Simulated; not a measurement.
**TlF: how the energy converges with the cutoff**

TlF, P1, a = 3.734 Å, b = 3.752 Å, c = 6.143 Å, α, β, γ = 89.2°, 89.4°, 91.5°. The program: PBE, PAW, cutoff varied, Γ-centred 6×6×4 mesh on 4 atoms, Gaussian smearing 0.02 eV; no spin polarisation. Single points at one geometry with displaced atoms, the cutoff alone changed; ΔE is the energy at zero smearing over the run at 600 eV. The runs up to 350 eV lie under the cutoff recommended for these PAW datasets.

```tsv
cutoff (eV)	ΔE (meV/atom)
200	7665.24
250	1773.16
300	354.87
350	60.24
420	?
```

Task: Assume ΔE falls exponentially with the cutoff, fit y = ln ΔE against x, the cutoff in eV, to the other rows, and predict the missing value.

Result: y = 8.944, 7.481, 5.872, 4.098. Means x = 275.0, y = 6.5987; Σ(Δx)² = 12500, ΣΔxΔy = -403.7; the slope is their ratio. y = 15.48 − 0.03229 x, a factor of ten per 71 eV. At 420 eV this gives ΔE = 6.81 meV/atom. The run gave 3.30, a ratio of 2.06. Between neighbouring rows the decay runs from a factor of ten per 55 eV to one per 79 eV, so one exponential is only a rough guide.

Run times: 6 of the runs behind this (PBE single point; inputs of 4 atoms) needed 3 to 9.1 s of wall time each (median 4.2 s), on 2 threads (processor not recorded). The program was a development build.
